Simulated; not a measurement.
Two inputs for RuS2

Cell: a computed structure from the Materials Project (it need not be an observed phase), taken as it stands.

```
Ru S
1.0
     5.63061    0.00000    0.00000
     0.00000    5.63061    0.00000
     0.00000    0.00000    5.63061
Ru S
4 8
Direct
  0.00000 0.50000 0.50000
  0.50000 0.50000 0.00000
  0.50000 0.00000 0.50000
  0.00000 0.00000 0.00000
  0.38820 0.11180 0.88820
  0.11180 0.88820 0.38820
  0.88820 0.38820 0.11180
  0.61180 0.61180 0.61180
  0.38820 0.38820 0.38820
  0.11180 0.61180 0.88820
  0.88820 0.11180 0.61180
  0.61180 0.88820 0.11180
```

Sites (sets of like atoms) are named by element and the number of their first atom in this list.

Reference run. Method: Kohn–Sham DFT, PBE, plane waves and PAW, scalar-relativistic, collinear spin, 420 eV cutoff, Γ-centred 5×5×5 k-points, Fermi–Dirac smearing 0.02 eV. Start moments as typed (μB): 2 on each Ru, none on the rest.

Problem. The input is changed as follows: `scf.convergence.dr2_threshold`: not typed → 1e-09; `scf.n_extra_bands`: not typed → 32. What happens to V_zz (10²¹ V/m²) and η?

Solution. 

```
site  atom  V_zz reference  η reference  V_zz changed  η changed
  Ru     1           -4.71         0.00         -4.71       0.00
   S     5           14.59         0.00         14.59       0.00
```

All printed values agree. SCF iterations: 10 and 10.

On the reference run: Without spin–orbit coupling (the program notes it for Ru) the gradients can shift by some per cent, and by up to a factor of two, as the program warns. With these PAW files V_zz is typically within 2 to 3 % of all-electron values, but misses above 10 % occur on Ru. The start moments die out, and the run ends without spin.

Run times: of two timed runs behind this (inputs of 12 atoms), the shorter needed 15 s of wall time and the longer 17 s, on one thread of Intel Xeon 6975P-C (Granite Rapids). Launch command: `dft run input.yaml --threads 1 --pin off --max-ram 3072MiB --backend cpu --events-out ev --progress --plain --runs-dir out`. The hosts were shared, and the program was a development build.
